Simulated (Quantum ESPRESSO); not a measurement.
Te2Pd (Merenskyite) in Quantum ESPRESSO: the effect of Hubbard term

The system is Te2Pd (Merenskyite).

```xyz
3
Lattice="4.0365 0.0000 0.0000 -2.0183 3.4957 0.0000 0.0000 0.0000 5.1262" Properties=species:S:1:pos:R:3 pbc="T T T"
Te    2.0183    1.1652    3.8446
Te    0.0000    2.3305    1.2815
Pd    0.0000    0.0000    0.0000
```

Alike in all runs:

| Property | Result |
| --- | --- |
| Program | Quantum ESPRESSO 7.5 |
| Task | single point |
| Functional | PBEsol |
| Potentials or basis | SSSP 1.3 efficiency PBE |
| Cutoff | 816 eV |
| Density cutoff | 5987 eV |
| k mesh | 8 × 8 × 5 |
| Occupations | fermi-dirac, width 0.05 eV |
| Spin | no spin polarisation |
| Hubbard projectors | atomic |
| Mixing beta | 0.3 |
| Most SCF iterations | 120 |
| SCF threshold | 6e-10 Ry |

**Question.** One run gave: pressure 2.9 GPa; largest force 0.85 eV/Å. Which Hubbard term did it use?
A. Pd d U = 1 eV
B. Pd d U = 5 eV
C. Pd d U = 6 eV
D. none
E. Pd d U = 3 eV

**Answer.** E.

| Hubbard term | pressure (GPa) | largest force (eV/Å) |
| --- | --- | --- |
| none | 3.5 | 0.88 |
| Pd d U = 1 eV | 3.3 | 0.87 |
| Pd d U = 2 eV | 3.1 | 0.86 |
| Pd d U = 3 eV | 2.9 | 0.85 |
| Pd d U = 4 eV | 2.8 | 0.84 |
| Pd d U = 5 eV | 2.6 | 0.84 |
| Pd d U = 6 eV | 2.5 | 0.84 |
| Pd d U = 8 eV | 2.3 | 0.85 |

Caveats: the potentials were made for another functional, which shifts forces and pressure; the cell's inner coordinates are idealised or old, which leaves forces on the atoms; U without spin polarisation on a metal has little footing (some runs); the U is typed as a test and isn't derived for this compound (some runs).

Wall times with 3 atoms in the input: PBEsol single point, 47 s; PBEsol+U single point (7 runs), 61 to 71 s each. They ran on one thread of Arm Neoverse V2. This isn't a like-for-like benchmark. The hosts were shared, so the times are rough.
